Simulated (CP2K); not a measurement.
# NiO (Fm-3m) in CP2K: reference runs, part 2 of 2

CP2K 2026.2.

### Step 3. Single point, PBE, collinear spin, ferromagnetic start (atoms moved at random, drawn with an rms of 0.05 Å)

The input, nio_scf.inp:

```
&GLOBAL
  PROJECT nio_scf
  RUN_TYPE ENERGY_FORCE
  PRINT_LEVEL LOW
&END GLOBAL
&FORCE_EVAL
  METHOD QS
  STRESS_TENSOR ANALYTICAL
  &DFT
    BASIS_SET_FILE_NAME BASIS_MOLOPT_UCL
    BASIS_SET_FILE_NAME BASIS_MOLOPT_UZH
    POTENTIAL_FILE_NAME GTH_POTENTIALS
    UKS T
    MULTIPLICITY 3
    &MGRID
      CUTOFF 600
      REL_CUTOFF 60
      NGRIDS 4
    &END MGRID
    &QS
      METHOD GPW
      EPS_DEFAULT 1.0E-10
    &END QS
    &KPOINTS
      SCHEME MONKHORST-PACK 11 11 11
      GAMMA_CENTERED T
      SYMMETRY T
      SYMMETRY_BACKEND SPGLIB
    &END KPOINTS
    &SCF
      SCF_GUESS ATOMIC
      EPS_SCF 1.0E-6
      MAX_SCF 150
      ADDED_MOS 13 15
      CHOLESKY OFF
      EPS_EIGVAL 1.0E-7
      &DIAGONALIZATION ON
        ALGORITHM STANDARD
      &END DIAGONALIZATION
      &MIXING ON
        METHOD PULAY_MIXING
        ALPHA 0.4
        BETA 1.5
        NBUFFER 6
      &END MIXING
      &SMEAR ON
        METHOD FERMI_DIRAC
        ELECTRONIC_TEMPERATURE [K] 580.226
      &END SMEAR
    &END SCF
    &XC
      &XC_FUNCTIONAL PBE
      &END XC_FUNCTIONAL
    &END XC
    &PRINT
      &KPOINTS ON
      &END KPOINTS
      &MULLIKEN ON
      &END MULLIKEN
      &MO ON
        ENERGIES T
        OCCUPATION_NUMBERS T
        &EACH
          QS_SCF 0
        &END EACH
        ADD_LAST NUMERIC
      &END MO
      &LOWDIN ON
      &END LOWDIN
      &HIRSHFELD ON
        SHAPE_FUNCTION DENSITY
      &END HIRSHFELD
    &END PRINT
  &END DFT
  &SUBSYS
    &CELL
      A 2.9499103910 0.0000000000 0.0000000000
      B 1.4749551955 2.5546973375 0.0000000000
      C 1.4749551955 0.8515657792 2.4085917483
      PERIODIC XYZ
    &END CELL
    &COORD
      Ni  0.0030148084 -0.0261328506 0.0470157109
      O   2.9429825264 1.6822724546 1.1947723024
    &END COORD
    &KIND Ni
      BASIS_SET TZVP-MOLOPT-SR-GTH-q18
      POTENTIAL GTH-PBE-q18
      MAGNETIZATION 1.0
    &END KIND
    &KIND O
      BASIS_SET TZVP-MOLOPT-PBE-GTH-q6
      POTENTIAL GTH-PBE-q6
      POTENTIAL_FILE_NAME POTENTIAL_UZH
    &END KIND
    &PRINT
      &ATOMIC_COORDINATES ON
      &END ATOMIC_COORDINATES
      &CELL ON
      &END CELL
    &END PRINT
  &END SUBSYS
  &PRINT
    &FORCES ON
    &END FORCES
    &STRESS_TENSOR ON
    &END STRESS_TENSOR
  &END PRINT
&END FORCE_EVAL
```

Potentials or basis: GTH_POTENTIALS Ni GTH-PBE-q18; POTENTIAL_UZH O GTH-PBE-q6; TZVP-MOLOPT-SR-GTH, TZVP-MOLOPT-PBE-GTH basis.

Run with:

```
$ OMP_NUM_THREADS=1 cp2k.psmp -i nio_scf.inp -o nio_scf.out
```

nio_scf.out:

```text

 CP2K| version string:                                       CP2K version 2026.2
 CP2K| Input file name                                               nio_scf.inp

 GLOBAL| Force Environment number                                              1
 GLOBAL| Basis set file name                                    BASIS_MOLOPT_UCL
 GLOBAL| Potential file name                                      GTH_POTENTIALS
 GLOBAL| MM Potential file name                                     MM_POTENTIAL
 GLOBAL| Coordinate file name                                      __STD_INPUT__
 GLOBAL| Method name                                                        CP2K
 GLOBAL| Project name                                                    nio_scf
 GLOBAL| Run type                                                   ENERGY_FORCE
 GLOBAL| FFT library                                                       FFTW3
[... 8 lines left out ...]
 GLOBAL| CPU model name                          AMD EPYC 7R43 64-Core Processor

 CELL| Volume [angstrom^3]:                                            18.151456
 CELL| Vector a [angstrom]:       2.950     0.000     0.000   |a| =     2.949910
 CELL| Vector b [angstrom]:       1.475     2.555     0.000   |b| =     2.949910
 CELL| Vector c [angstrom]:       1.475     0.852     2.409   |c| =     2.949910
 CELL| Angle (b,c), alpha [degree]:                                    60.000000
 CELL| Angle (a,c), beta  [degree]:                                    60.000000
 CELL| Angle (a,b), gamma [degree]:                                    60.000000
 CELL| Numerically orthorhombic:                                              NO
 CELL| Periodicity                                                           XYZ

 CELL_REF| Volume [angstrom^3]:                                        18.151456
 CELL_REF| Vector a [angstrom     2.950     0.000     0.000   |a| =     2.949910
 CELL_REF| Vector b [angstrom     1.475     2.555     0.000   |b| =     2.949910
 CELL_REF| Vector c [angstrom     1.475     0.852     2.409   |c| =     2.949910
 CELL_REF| Angle (b,c), alpha [degree]:                                60.000000
 CELL_REF| Angle (a,c), beta  [degree]:                                60.000000
 CELL_REF| Angle (a,b), gamma [degree]:                                60.000000
 CELL_REF| Numerically orthorhombic:                                          NO
 CELL_REF| Periodicity                                                       XYZ
[... 10 lines left out ...]

  Total number of            - Atomic kinds:                                   2
                             - Atoms:                                          2
                             - Shell sets:                                     2
[... 162 lines left out ...]
 MO|      2              -1.949358             -53.044737               1.000000
 MO|      3              -1.948467             -53.020487               1.000000
 MO|      4              -1.948081             -53.009986               1.000000
 MO|      5              -0.300625              -8.180422               1.000000
 MO|      6               0.095881               2.609052               1.000000
[... 434 lines left out ...]
 MO|     25               2.020919              54.992015               0.000000
 MO|     26               2.058414              56.012284               0.000000
 MO| Sum:                                                              11.002688
 MO| E(Fermi):            0.399101 a.u.         10.860096 eV

 [... the levels of further k-points ...]

  Integrated spin density:                                          1.9359117811
  Integrated absolute spin density:                                 1.9450781267

 !-----------------------------------------------------------------------------!
                     Mulliken Population Analysis

 #  Atom  Element  Kind  Atomic population (alpha,beta) Net charge  Spin moment
       1     Ni       1         9.307019     7.680486     1.012495     1.626534
       2     O        2         3.660937     3.351558    -1.012495     0.309378
 # Total charge and spin       12.967956    11.032044     0.000000     1.935912

 !-----------------------------------------------------------------------------!

 !-----------------------------------------------------------------------------!
                           Hirshfeld Charges

  #Atom  Element  Kind  Ref Charge     Population       Spin moment  Net charge
      1       Ni     1      18.000    9.695   8.095            1.600      0.209
      2       O      2       6.000    3.273   2.937            0.336     -0.209

  Total Charge                                                           -0.000
 !-----------------------------------------------------------------------------!

 LOWDIN POPULATION ANALYSIS

 #  Atom  Element  Kind  Atomic population (alpha,beta) Net charge  Spin moment
       1     Ni       1        10.183016     8.564970    -0.747986     1.618045
       2     O        2         2.784940     2.467074     0.747986     0.317867
 # Total charge and spin       12.967956    11.032044     0.000000     1.935912

 ENERGY| Total FORCE_EVAL ( QS ) energy [hartree]           -185.316503225032221

 FORCES| Atomic forces [hartree/bohr]
 FORCES|   Atom     x               y               z               |f|
 FORCES|      1 -6.52904097E-04 -3.24413736E-04 -1.85898644E-03   1.99683715E-03
 FORCES|      2  4.25704810E-04 -3.67504594E-04  2.07985693E-03   2.15455078E-03
 FORCES| Sum    -2.27199287E-04 -6.91918330E-04  2.20870498E-04
 FORCES| Total atomic force                                       7.61021858E-04

 STRESS| Analytical stress tensor [bar]
 STRESS|                        x                   y                   z
 STRESS|      x        9.51717720888E+04  -8.48772879427E+02   2.22088887683E+03
 STRESS|      y       -8.48772879427E+02   9.35190099080E+04  -9.24491882178E+02
 STRESS|      z        2.22088887683E+03  -9.24491882178E+02   9.43739423939E+04
 STRESS| 1/3 Trace                                             9.43549081302E+04
 STRESS| Determinant                                           8.39355882731E+14

 STRESS| Eigenvectors and eigenvalues of the analytical stress tensor [bar]
 STRESS|                        1                   2                   3
 STRESS| Eigenvalues   9.24777805453E+04   9.31608867542E+04   9.74260570911E+04
 STRESS|      x          -0.575533820771      0.379793666644      0.724235867605
 STRESS|      y           0.228116974083      0.925020986344     -0.303807210181
 STRESS|      z           0.785317430906      0.009640829813      0.619018244575
```

Results:

```
Free energy       : -5042.7185 eV
Pressure          : 9.4 GPa
Largest force     : 0.111 eV/Å
Net moment        : 1.94 μB per cell
Absolute moment   : 1.95 μB per cell
Site moments      : Ni +1.63; O +0.31 μB
Mulliken charges  : Ni +1.01; O -1.01 e
Hirshfeld charges : Ni +0.21; O -0.21 e
```

Forces on the atoms (eV/Å):
```
Ni  -0.034 -0.017 -0.096
O    0.022 -0.019  0.107
```

Stress tensor (GPa, compression positive):
```
 9.52 -0.08  0.22
-0.08  9.35 -0.09
 0.22 -0.09  9.44
```

Caveat: Mulliken charges move with the basis; the basis of atomic orbitals isn't converged, which shifts pressures, moduli and gaps; a cell with one magnetic atom can't hold antiferromagnetic order, which such compounds often take.
